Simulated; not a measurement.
Level of theory: DFT, PBE, scalar-relativistic, no spin polarisation; plane waves to 420 eV with PAW datasets, 10×10×6 k-mesh, Gaussian smearing of 0.05 eV; PAW files: the program's generated set soft_2.

A compound MgX2 has these computed properties.

```yaml
Space_group: P-3m1 (No. 164)
Conventional_cell: a = 3.883 Å, b = 3.883 Å, c = 7.275 Å, α = 90.00°, β = 90.00°, γ = 120.00°
Volume: 31.67 Å³/atom
Band_gap: 4.47 eV
Smallest_direct_gap: 4.47 eV
Bader_charges: Mg 1.67; X -0.84 e
Formation_energy_from_the_elements_0_K_uncorrected: -1.51 eV/atom
```

Sites: Mg on 1a, X on 2d.

Question: Which element is X?
A. As
B. Br
C. Se
D. Rb

Answer: B. X is Br, so the compound is MgBr2.

The chain of runs began from a cell as deposited in COD, expanded in volume. Of that entry: the entry's cell lengths or inner coordinates differ somewhat from later room-temperature determinations. The relaxation kept the space group but changed the cell's proportions, one axis by 9 % at equal volume, so the results may not describe the measured structure. The database's entry of this formula in the relaxed cell's space group, P-3m1, has axes of 3.810 × 3.810 × 6.260 Å and 26.23 Å³/atom (1963), the relaxed one 3.883 × 3.883 × 7.275 Å and 31.67.

Kohn–Sham gaps of semilocal functionals lie under measured ones, often by a third or more. The structure is built of weakly bound layers, and this functional has no dispersion term, so their spacing and all that hangs on it (volume, the soft elastic constants, low modes, dielectric constants) are poorly given.

Wall times with 3 atoms in the input, where recorded: PBE fixed-volume relaxation (4 runs), 15 to 17 s each; PBE single point, 23 s. They ran on 2 threads of Arm Neoverse V2. Launch command: `dft run input.yaml --threads 2 --pin off --max-ram 2662MiB --backend cpu --events-out ev --progress --plain --runs-dir out`. This isn't a like-for-like benchmark. The hosts were shared, so the times are rough. The program was a development build.
